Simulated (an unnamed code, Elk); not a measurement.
# What DFT gives for InP (F-43m)

The conventional cell has a = 5.878 Å, b = 5.878 Å, c = 5.878 Å, α = 90.00°, β = 90.00°, γ = 90.00°. In (atom 1) has 4 P at 2.55 Å as nearest neighbours. P (atom 2) has 4 In at 2.55 Å as nearest neighbours.

The unnamed code runs use the cell relaxed by PAW under their functional, Elk runs the cell as listed.

What are its gap and electron mass? (PBEsol, all-electron LAPW in the unnamed code, scalar-relativistic; a = 5.878 Å; k mesh 6×6×6, fixed occupations, basis error target 1 meV/atom)

Kohn-Sham band edges (the gap between refined extrema, the direct gap on the fine mesh): gap = 0.56 eV, least direct gap = 0.56 eV, electron conductivity mass = 0.045 mₑ, ε∞ without local fields (PAW) = 12.18.

How far does TB-mBJ open the gap? (TB-mBJ, all-electron APW+lo in Elk 11.2.3 with local patches, scalar-relativistic; a = 5.861 Å; k mesh 16×16×16, Fermi-Dirac smearing of 0.027 eV, RKmax 7.5; semilocal: PBEsol on 16×16×16)

Kohn-Sham gaps on a k mesh: semilocal gap = 0.60 eV, TB-mBJ gap = 1.71 eV, c = 1.22.

How stiff is it? (PBEsol, all-electron LAPW in the unnamed code, scalar-relativistic; a = 5.879 Å; k mesh 8×8×8, strains of ±0.005, fixed occupations, basis error target 1 meV/atom)

Elastic moduli (Hill averages, relaxed ions; θ_D from sound speeds over directions): B = 66.7 GPa, G = 32.4 GPa, C11 = 94.8 GPa, C44 = 43.2 GPa, ν = 0.291, θ_D = 292 K.

How does it vibrate? (PBEsol, all-electron LAPW in the unnamed code, scalar-relativistic; a = 5.878 Å; k mesh 8×8×8, fixed occupations, basis error target 0.5 meV/atom; q mesh 2×2×2)

Harmonic phonons by finite displacements (no LO-TO term; negative means unstable): highest mode = 324 cm⁻¹, lowest at L = 51.8 cm⁻¹, lowest at X = 64.4 cm⁻¹, highest at Γ = 296 cm⁻¹.

How does it screen a field? (PBEsol, PAW on the unnamed code's default frozen-core files (fitted under PBE), scalar-relativistic; a = 5.878 Å; k mesh 8×8×8, fixed occupations, cutoff 420 eV)

Dielectric response and Born charges by linear response (direction means): ε∞ = 11.57, largest |Z*| = 2.52 e, ε₀ = 14.4.

How much do local fields and the kernel change ε∞?

From 12.18 (independent particles) to 11.57 (linear response), -5 %. The two sums use different k meshes, so a part of a few per cent can be the mesh's.

Caveats: no spin-orbit coupling on heavy atoms (band edges, TB-mBJ); semilocal gaps are low, and light masses and ε∞ follow the gap (band edges); an audit marked the listed cell as up to 0.3 per cent off later refinements (TB-mBJ); TB-mBJ has no energy functional, levels alone carry meaning (TB-mBJ); constants at zero field, no piezoelectric stiffening (moduli); frozen-core PAW files fitted under PBE, their cores solved anew for the functional of the run (field response); zone-boundary modes aren't tested (field response); field response not resolved by the mesh (field response); semilocal gaps are low, so ε∞ comes out large.

Timing, on 1 to 2 threads of various AMD EPYC and Arm Neoverse processors: PBEsol band structure in the unnamed code (2 runs, 2 atoms), 46 to 49 s each on one thread; PBEsol phonon run in the unnamed code (2 runs), 26 s to 7.7 min each on 2 threads; PBEsol elastic-constant run in the unnamed code (2 atoms), 7.5 min on one thread. Each time covers all that its run computed. The hosts were shared, and the unnamed code was a development build.
